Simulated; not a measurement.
A plane-wave DFT run (scalar-relativistic PAW potentials unless the input names others): input and command.

```yaml
crystal:
  lattice:
    - [4.452, 0.0, 0.0]
    - [0.0, 2.76, 0.0]
    - [0.0, 0.0, 4.811]
  atoms:
    - { symbol: Ir, position: [0.25, 0.5, 0.667] }
    - { symbol: Ir, position: [0.75, 0.5, 0.333] }
    - { symbol: W, position: [0.25, 0.0, 0.167] }
    - { symbol: W, position: [0.75, 0.0, 0.833] }
basis:
  ecutwfc: 420
  precision: f64
kpoints:
  mp_grid: { grid: [7, 11, 7] }
hamiltonian:
  xc: pbe
scf:
  occupations: { method: gaussian, width: 0.1 }
  eigensolver: { kind: davidson }
output:
  forces: true
  eigenvalues: true
  stress: true
relax:
  adjacent_minimum: "off"
  f_tol: 0.01
  max_steps: 40
```

```bash
dft run input.yaml --threads 1 --pin off --max-ram 2560MiB --backend cpu --events-out ev --progress --plain --runs-dir out
```

Abridged log:
```
Warning: output.stress: scf.convergence.dr2_threshold = 1e-7 eV (the SCF's general default) is looser than the 4e-10 eV advised for a printed stress (1e-10 eV for each atom of the cell: 4). ...
Basis set: ecut = 420 eV, 1163 PW (Γ), exchange–correlation on 60×40×72 points (8 copies of the dense FFT grid, shifted against one another)
Bands: 38, of which v1, the nominal top of the filled ones, is band 31 counted from 1 (30 counted from 0)
Symmetry: 8 space group operations
k-points: 96 of 539
SCF iter   1: F=—  HF=-44641.401387 eV  |F-HF|=—  |Δ(HF+E_count)|=         —  Δρ=8.71e-3  dr2=3.02e-2  ethr=1.77e-3  ⟨swp⟩=5.1  Hψ=13543  notcnv=0
SCF iter   2: F=—  HF=-44641.403966 eV  |F-HF|=—  |Δ(HF+E_count)|=   2.58e-3  Δρ=5.03e-3  dr2=1.03e-2  ethr=4.88e-5  ⟨swp⟩=2.1  Hψ=6669  notcnv=0
SCF iter   3: F=—  HF=-44641.405277 eV  |F-HF|=—  |Δ(HF+E_count)|=   1.31e-3  Δρ=4.54e-4  dr2=9.95e-5  ethr=1.29e-7  ⟨swp⟩=3.9  Hψ=15285  notcnv=0
SCF iter   4: F=—  HF=-44641.405294 eV  |F-HF|=—  |Δ(HF+E_count)|=   1.65e-5  Δρ=1.24e-4  dr2=1.58e-5  ethr=1.29e-7  ⟨swp⟩=3.0  Hψ=7972  notcnv=0
SCF iter   5: F=-44641.405291 eV  HF=-44641.405292 eV  |F-HF|=6.76e-7  |Δ(HF+E_count)|=   1.67e-6  Δρ=2.95e-5  dr2=9.23e-7  ethr=2.54e-8  ⟨swp⟩=2.2  Hψ=6677  notcnv=0
SCF iter   6: F=-44641.405292 eV  HF=-44641.405292 eV  |F-HF|=1.53e-8  |Δ(HF+E_count)|=   3.96e-8  Δρ=6.56e-6  dr2=2.68e-8  ethr=1.49e-9  ⟨swp⟩=3.7  Hψ=7991  notcnv=0
the search or the solves at the SCF's close seem to have found levels that the self-consistency loop had missed (the run counts 1). By its estimate they hold under 1e-12 electrons; where the run keeps them, the occupations were computed again with them
SCF 1 converged in 6 iterations: F = -44641.405292 eV  dr2 = 2.68e-8
  Residual-converged pass: ⟨swp⟩=2.1  Hψ=6580  notcnv=0  max |occ|·‖R‖ = 3.2e-5 eV (tolerance 3.3e-5 eV) dr2=2.75e-8  dr2_onsite=9.24e-10  max |Δocc| = 4.6e-9
relax step   1: F+E_penalty+E_count = -44641.40529189 eV  Δ(F+E_penalty+E_count) = +0.000e0 eV  max|allowed force component| = 8.085e-1 eV/Å  Δτ_max = 0.0000 Å  (6 SCF iters, dr2 threshold 2.50e-6 eV, accepted)
Initial density: handed on by an earlier stage of this run
Initial wavefunctions: those handed on with the density
SCF iter   1: F=—  HF=-44641.284404 eV  |F-HF|=—  |Δ(HF+E_count)|=         —  Δρ=1.46e-2  dr2=1.06e-1  ethr=1.59e-4  ⟨swp⟩=4.9  Hψ=17609  notcnv=0  defer=7
SCF iter   2: F=—  HF=-44641.270742 eV  |F-HF|=—  |Δ(HF+E_count)|=   1.37e-2  Δρ=8.78e-3  dr2=4.69e-2  ethr=1.59e-4  ⟨swp⟩=2.1  Hψ=6698  notcnv=0  defer=2
   ...
SCF iter   5: F=-44641.452818 eV  HF=-44641.452818 eV  |F-HF|=1.67e-9  |Δ(HF+E_count)|=   2.62e-8  Δρ=2.52e-6  dr2=4.07e-9  ethr=2.06e-10  ⟨swp⟩=3.0  Hψ=8065  notcnv=0
SCF iter   6: F=-44641.452818 eV  HF=-44641.452818 eV  |F-HF|=2.18e-11  |Δ(HF+E_count)|=  2.47e-10  Δρ=4.29e-7  dr2=7.05e-11  ethr=6.57e-12  ⟨swp⟩=3.1  Hψ=7706  notcnv=0
SCF 4 converged in 6 iterations: F = -44641.452818 eV  dr2 = 7.05e-11
  Residual-converged pass: ⟨swp⟩=1.1  Hψ=3657  notcnv=0  max |occ|·‖R‖ = 1.6e-5 eV (tolerance 1.7e-5 eV) dr2=7.03e-11  dr2_onsite=7.88e-12  max |Δocc| = 1.0e-12
relax step   4: F+E_penalty+E_count = -44641.45281773 eV  Δ(F+E_penalty+E_count) = -4.941e-4 eV  max|allowed force component| = 1.122e-2 eV/Å  Δτ_max = 0.0052 Å  (6 SCF iters, dr2 threshold 6.58e-7 eV, accepted)
SCF iter   1: F=—  HF=-44641.452797 eV  |F-HF|=—  |Δ(HF+E_count)|=         —  Δρ=6.14e-5  dr2=1.22e-6  ethr=8.24e-8  ⟨swp⟩=3.8  Hψ=8302  notcnv=0
SCF iter   2: F=—  HF=-44641.452826 eV  |F-HF|=—  |Δ(HF+E_count)|=   2.89e-5  Δρ=3.61e-5  dr2=4.42e-7  ethr=1.97e-9  ⟨swp⟩=3.1  Hψ=7085  notcnv=0
SCF iter   3: F=-44641.452826 eV  HF=-44641.452826 eV  |F-HF|=1.30e-9  |Δ(HF+E_count)|=   6.20e-8  Δρ=3.56e-6  dr2=4.18e-9  ethr=5.98e-12  ⟨swp⟩=3.8  Hψ=15448  notcnv=0
SCF iter   4: F=-44641.452826 eV  HF=-44641.452826 eV  |F-HF|=2.18e-11  |Δ(HF+E_count)|=  1.53e-10  Δρ=6.47e-7  dr2=1.58e-10  ethr=5.98e-12  ⟨swp⟩=3.0  Hψ=6962  notcnv=0
SCF iter   5: F=-44641.452826 eV  HF=-44641.452826 eV  |F-HF|=1.46e-11  |Δ(HF+E_count)|=  7.28e-12  Δρ=1.43e-7  dr2=8.63e-12  ethr=1.07e-12 (applied; sched 1.00e-12)  ⟨swp⟩=2.0  Hψ=6662  notcnv=0
SCF iter   6: F=-44641.452826 eV  HF=-44641.452826 eV  |F-HF|=7.28e-12  |Δ(HF+E_count)|=    0.00e0  Δρ=2.33e-8  dr2=2.00e-13  ethr=1.07e-12 (applied; sched 1.00e-12)  ⟨swp⟩=2.0  Hψ=6662  notcnv=0
SCF 5 converged in 6 iterations: F = -44641.452826 eV  dr2 = 2.00e-13
relax step   5: F+E_penalty+E_count = -44641.45282610 eV  Δ(F+E_penalty+E_count) = -8.376e-6 eV  max|allowed force component| = 2.316e-4 eV/Å  Δτ_max = 0.0006 Å  (6 SCF iters, accepted)
SCF converged after 6 iterations
Free energy (F): -44641.452826 eV
Harris-Foulkes:  -44641.452826 eV  (|F-HF|=7.28e-12)
Internal energy: -44641.441051 eV  (E = F + TS)
E sigma→0 (E₀):  -44641.446938 eV
Entropy (-TS):   -0.011775 eV (-2.944 meV/atom)
Fermi energy:    24.120373 eV
--- Forces (eV/Å), atoms counted from 1 ---
  atom   1  Ir     0.00000000     0.00000000     0.00002594
  atom   2  Ir     0.00000000     0.00000000    -0.00002594
  atom   3  W      0.00000000     0.00000000    -0.00023160
  atom   4  W      0.00000000     0.00000000     0.00023160
--- Stress (GPa, compression-positive) ---
        8.854015       0.000000       0.000000
        0.000000       9.032857       0.000000
        0.000000       0.000000       8.164998
  P = ⅓ Tr σ = 8.6840 GPa (86.840 kbar)
--- Relaxed structure (5 steps of the walk, 4 accepted, 0 SCFs on fresh bases) ---
  F+E_penalty+E_count = -44641.45282610 eV   max|allowed force component| = 2.316e-4 eV/Å
  atoms:
    - { symbol: Ir, position: [0.25, 0.5, 0.67635617] }
    - { symbol: Ir, position: [0.75, 0.5, 0.32364382] }
    - { symbol: W, position: [0.25, 0.0, 0.17246824] }
    - { symbol: W, position: [0.75, 0.0, 0.82753175] }
```

Apart from outputs and empty bands, the input differs from a reference run on usual settings in kpoints.mp_grid.grid: [10, 16, 10] → [7, 11, 7]; scf.eigensolver.kind: not typed → "davidson"; basis.precision: not typed → "f64". The reference, at the same start, ended its own course with pressure 8.62 GPa, largest force 0.006 eV/Å, no gap on the mesh. This run converged in 30 SCF iterations over all its steps (reference: 30) with an energy at zero smearing 1.29 meV/atom below the reference's, pressure 8.68 GPa, largest force 0.000 eV/Å, no gap on the mesh. Its k mesh is looser than usual, and the result moved.

Time: 32 s on 1 thread of Intel(R) Xeon(R) 6975P-C (Granite Rapids), on a shared host, peak memory 0.45 GiB.